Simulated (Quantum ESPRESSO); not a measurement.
ErN under changes of volume

One of the cells (14.244 Å³/atom); the others are scaled copies at fixed shape and fractional positions:

```
Er N
1.0
     0.00000    2.42405    2.42405
     2.42405    0.00000    2.42405
     2.42405    2.42405    0.00000
Er N
1 1
Direct
  0.00000 0.00000 0.00000
  0.50000 0.50000 0.50000
```

```yaml
Program: Quantum ESPRESSO 7.5
Functional: PBE
Potentials_or_basis: SSSP 1.3 efficiency PBE
Cutoff: 816 eV
Density_cutoff: 6531 eV
k_mesh: 9 × 9 × 9
Occupations: fermi-dirac, width 0.05 eV
Spin: collinear spin, ferromagnetic start
Starting_moments: "[3.0, 0.0] μB"
```

```tsv
volume (Å³/atom)	energy over the lowest point (meV/atom)	pressure (GPa)
13.389	?	?
13.674	11.57	6.3
13.959	2.90	3.0
14.244	0.00	0.0
14.529	2.40	-3.0
14.814	9.57	-5.5
15.098	21.05	-7.8
```

Question: What does the run at 13.389 Å³/atom give?

Answer: Energy over the lowest point 26.54 meV/atom; pressure 10.1 GPa.

Worked out: A Birch-Murnaghan fit of order 3 (a polynomial in V^(-2/3)) to the other rows has its minimum at 14.25 Å³/atom with B0 = V·E''(V) = 148 GPa and B' = 3.8. It gives 26.63 meV/atom at 13.389 Å³/atom, against the run's 26.54, and -dE/dV = 10.4 GPa, against 10.1.

Energies are extrapolated to zero smearing.

Caveats: the magnetic or orbital state may not be the lowest; without U or exact exchange the f levels are misplaced, which can close gaps and shift moments and volumes.

Run times: 7 timed runs behind this (PBE single point; inputs of 2 atoms) needed 1.7 to 2.6 min of wall time each (median 1.8 min), on one thread of Arm Neoverse V1. Launch command: `OMP_NUM_THREADS=1 pw.x -in pw.in > pw.out`. The hosts were shared with other jobs, which can slow a run.
